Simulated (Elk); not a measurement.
**Along the shortest TbMg bond**

```xyz
2
Lattice="3.7989 0.0000 0.0000 0.0000 3.7989 0.0000 0.0000 0.0000 3.7989" Properties=species:S:1:pos:R:3 pbc="T T T"
Tb    1.8994    1.8994    1.8994
Mg    0.0000    0.0000    0.0000
```

Atom numbers follow the list: Tb1, Mg2.

The cell is the one relaxed in the Materials Project (mp-1635), not relaxed further here; entries there can be hypothetical.

Where the f shell is localised, expect the real compound to differ from this run without U.

Runs of this kind can end on a higher state of the open shell or of the magnetic order, so this needn't be the ground state of the method.

Spin–orbit coupling is left out, though it moves levels of the heavy atoms by tenths of an eV or more.

Method: Elk 11.2.3 with local patches, DFT, PBE, all-electron APW+lo, Dirac cores, scalar-relativistic bands.

Settings: a Γ-centred 9×9×9 k mesh, Fermi–Dirac smearing of 0.0544 eV, R·Kmax = 8 on the mean sphere radius, lmax = 10, spin-polarised from start moments Tb1 up, ending with a cell moment of 6.13 μB; local orbitals for empty d or f shells were added to the species files; no run of a second program bears this one out, and levels, gaps and moments can depend on Elk's basis and start.

The line runs from the nucleus of Tb1 to its nearest neighbour, Mg2 or a periodic image of it, 3.290 Å away.

Sphere radii: Tb 2.80, Mg 2.20 bohr.

The ELF can kink where the line crosses a sphere's surface.

Rows next to the minimum are withheld:

```json
{"x (Å)": "0.112", "density (e/Å³)": "1170", "ELF": "0.74", "spin density (μB/Å³)": "17"}
{"x (Å)": "0.279", "density (e/Å³)": "97.6", "ELF": "0.68", "spin density (μB/Å³)": "15.9"}
{"x (Å)": "0.446", "density (e/Å³)": "16.3", "ELF": "0.31", "spin density (μB/Å³)": "4.47"}
{"x (Å)": "0.613", "density (e/Å³)": "4.89", "ELF": "0.34", "spin density (μB/Å³)": "1.26"}
{"x (Å)": "0.781", "density (e/Å³)": "2.14", "ELF": "0.54", "spin density (μB/Å³)": "0.397"}
{"x (Å)": "0.948", "density (e/Å³)": "0.908", "ELF": "0.48", "spin density (μB/Å³)": "0.138"}
{"x (Å)": "1.115", "density (e/Å³)": "0.393", "ELF": "0.26", "spin density (μB/Å³)": "0.0532"}
{"x (Å)": "1.283", "density (e/Å³)": "0.197", "ELF": "0.12", "spin density (μB/Å³)": "0.0237"}
{"x (Å)": "2.286", "density (e/Å³)": "0.127", "ELF": "0.06", "spin density (μB/Å³)": "0.00065"}
{"x (Å)": "2.453", "density (e/Å³)": "0.218", "ELF": "0.05", "spin density (μB/Å³)": "-0.000321"}
{"x (Å)": "2.621", "density (e/Å³)": "0.679", "ELF": "0.29", "spin density (μB/Å³)": "-0.000614"}
{"x (Å)": "2.788", "density (e/Å³)": "2.98", "ELF": "0.76", "spin density (μB/Å³)": "2.66e-06"}
{"x (Å)": "2.955", "density (e/Å³)": "13.5", "ELF": "0.87", "spin density (μB/Å³)": "0.000731"}
{"x (Å)": "3.123", "density (e/Å³)": "45.9", "ELF": "0.38", "spin density (μB/Å³)": "0.00909"}
```

Q: What are the place and value of the density minimum between the two nuclei?

A: 0.1 e/Å³, about 1.78 Å from Tb1, where the ELF is 0.28.

The Elk run behind this (2 atoms in its input) needed 3.3 min of wall time on one thread of Arm Neoverse N1. Launch command: `OMP_NUM_THREADS=1 elk`. The host was shared with other jobs.
